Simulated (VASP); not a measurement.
Write the native input for VASP 6.6.1 that does the following.

| Quantity | Value |
| --- | --- |
| Task | electric field gradients |
| Functional | PBE |
| Potentials or basis | VASP PAW PBE potentials, release 64 (Hf_pv, Ir) |
| Cutoff | 520 eV |
| k mesh | 9 × 9 × 9 |
| Occupations | fermi-dirac, width 0.08 eV |
| Spin | no spin polarisation |
| Dipole correction | no |
| Further INCAR settings | ALGO = Fast; EDIFF = 1e-08; NBANDS = 26 |

The structure of HfIr3 lies in POSCAR:

```
HfIr3
1.0
    3.9260000000      0.0000000000      0.0000000000
    0.0000000000      3.9260000000      0.0000000000
    0.0000000000      0.0000000000      3.9260000000
Hf Ir
1 3
Direct
    0.0000000000      0.0000000000      0.0000000000
    0.0000000000      0.5000000000      0.5000000000
    0.5000000000      0.0000000000      0.5000000000
    0.5000000000      0.5000000000      0.0000000000
```

These files were run (other wordings do the same):

INCAR

```
SYSTEM = HfIr3
  PREC = Accurate
  ENCUT = 520
  EDIFF = 1E-8
  ISMEAR = -1
  SIGMA = 0.08
  LREAL = .FALSE.
  LASPH = .TRUE.
  NELM = 100
  ALGO = Fast
  ISIF = 2
  LWAVE = .FALSE.
  LCHARG = .FALSE.
  GGA = PE
  LEFG = .TRUE.
  NBANDS = 26
```

KPOINTS

```
regular mesh
0
G
  9 9 9
  0 0 0
```

Potentials or basis: VASP PAW PBE potentials, release 64 (Hf_pv, Ir).

Run with:

```sh
$ cat potpaw_PBE.64/Hf_pv/POTCAR potpaw_PBE.64/Ir/POTCAR > POTCAR
$ mpirun -np 1 vasp_std > vasp.out
```

Results of the run:

```json
{
 "Pressure": "8.7 GPa",
 "Band gap on the k mesh": "none (metal or under the smearing width)"
}
```

Run time: 46 s on 1 thread of Intel(R) Xeon(R) Platinum 8488C (Sapphire Rapids) (shared host), peak memory 0.19 GiB.
